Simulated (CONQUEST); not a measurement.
# HgTe (Coloradoite) under changes of volume

One of the cells (33.215 Å³/atom); the others are scaled copies at fixed shape and fractional positions:

```
Hg Te
1.0
     4.54599    0.00000    0.00000
     0.00000    4.54599    0.00000
     0.00000    0.00000    6.42900
Hg Te
2 2
Direct
  0.00000 0.00000 0.00000
  0.50000 0.50000 0.50000
  0.00000 0.50000 0.25000
  0.50000 0.00000 0.75000
```

- Program: CONQUEST 1.3
- Functional: PBE
- Potentials or basis: PseudoDojo NC PBE, DZ, grid of 48 × 48 × 60 points
- k mesh: 6 × 6 × 4
- Occupations: fermi-dirac, width 0.05 eV
- Spin: no spin polarisation

```tsv
volume (Å³/atom)	energy over the lowest point (meV/atom)	pressure (GPa)
31.223	215.71	12.9
31.887	165.65	11.3
32.551	122.08	9.8
33.215	?	?
33.880	51.91	7.3
34.544	23.88	6.2
35.208	0.00	5.3
```

**Question.** What does the run at 33.215 Å³/atom give?

**Answer.** Energy over the lowest point 84.58 meV/atom; pressure 8.4 GPa.

Worked out: A Birch-Murnaghan fit of order 3 (a polynomial in V^(-2/3)) to the other rows has no minimum within the range. It gives 84.44 meV/atom at 33.215 Å³/atom, against the run's 84.58, and -dE/dV = 8.4 GPa, against 8.4.

Energies are extrapolated to zero smearing.

Caveats: the atomic basis is small; the basis of atomic orbitals isn't converged, which shifts pressures, moduli and gaps; the run breaks the cell's symmetry a little (some runs).

Run times: 7 timed runs behind this (PBE equation of state) took 25 to 30 s of wall time each (median 26 s), on one thread of Intel Xeon Platinum 8375C (Ice Lake). Launch command: `Conquest`. The hosts were shared, so the times are rough.
